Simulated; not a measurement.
# TaSiGe: what symmetry allows forces and stress to be

```yaml
crystal:
  lattice:
    - [4.71450, 0.00000, 0.00000]
    - [-2.35725, 4.08288, 0.00000]
    - [0.00000, 0.00000, 6.83505]
  atoms:
    - { symbol: Ta, position: [0.41204, 0.20602, 0.50000] }
    - { symbol: Ta, position: [0.79398, 0.20602, 0.16667] }
    - { symbol: Ta, position: [0.79398, 0.58796, 0.83333] }
    - { symbol: Si, position: [0.06063, 0.53031, 0.50000] }
    - { symbol: Si, position: [0.46969, 0.53031, 0.16667] }
    - { symbol: Si, position: [0.46969, 0.93937, 0.83333] }
    - { symbol: Ge, position: [0.70159, 0.85079, 0.50000] }
    - { symbol: Ge, position: [0.14921, 0.85079, 0.16667] }
    - { symbol: Ge, position: [0.14921, 0.29841, 0.83333] }
```

These are results of DFT PBE, scalar-relativistic, plane waves, PAW, not measurements.

Plane waves to 420 eV, a k mesh through Γ of 9×9×6 on the computed 9-atom cell and Gaussian smearing (0.10 eV); no spin polarisation.

This distorted cell has space group P3_212, with 6 operations.

Q: Without a calculation: in which directions can each atom feel a force?

A: A force must be left unchanged by every operation that keeps its atom in place, so it lies in the space that those operations leave fixed. Atoms that the group maps onto each other feel forces of one size.
```tsv
atom	site symmetry	operations at the site	equivalent to atom	allowed force (Cartesian)
Ta1	..2	2	1	along (0.87, 0.50, 0.00)
Ta2	..2	2	1	along (0.87, -0.50, 0.00)
Ta3	..2	2	1	along (0.00, 1.00, 0.00)
Si4	..2	2	4	along (0.87, 0.50, 0.00)
Si5	..2	2	4	along (0.87, -0.50, 0.00)
Si6	..2	2	4	along (0.00, 1.00, 0.00)
Ge7	..2	2	7	along (0.87, 0.50, 0.00)
Ge8	..2	2	7	along (0.87, -0.50, 0.00)
Ge9	..2	2	7	along (0.00, 1.00, 0.00)
```

That leaves 3 independent force components of 27. A relaxation in this cell that keeps the symmetry moves the atoms in these directions alone.

Q: And the stress tensor?

A: It must be invariant under the point group, which leaves 2 independent components: yz, xz, xy vanish; xx = yy.

Q: Do the computed values obey this?

A: Yes. Forces (eV/Å):
```
Ta1 -2.587 -1.493  0.000
Ta2  2.587 -1.493  0.000
Ta3  0.000  2.987  0.000
Si4 -0.237 -0.137  0.000
Si5  0.237 -0.137  0.000
Si6  0.000  0.274  0.000
Ge7  0.329  0.190  0.000
Ge8 -0.329  0.190  0.000
Ge9  0.000 -0.380  0.000
```

Stress (GPa, compression positive, xx yy zz yz xz xy): 19.31 19.31 3.33 0.00 0.00 0.00. The program imposes the same operations on density, forces and stress, so this confirms the analysis and is no independent test of the calculation.

Spin–orbit coupling is left out, which can shift energies with elements as heavy as these.

Run time: the PBE single point behind this (9 atoms in its input) took 18 s of wall time on 2 threads (processor not recorded). The program was a development build.
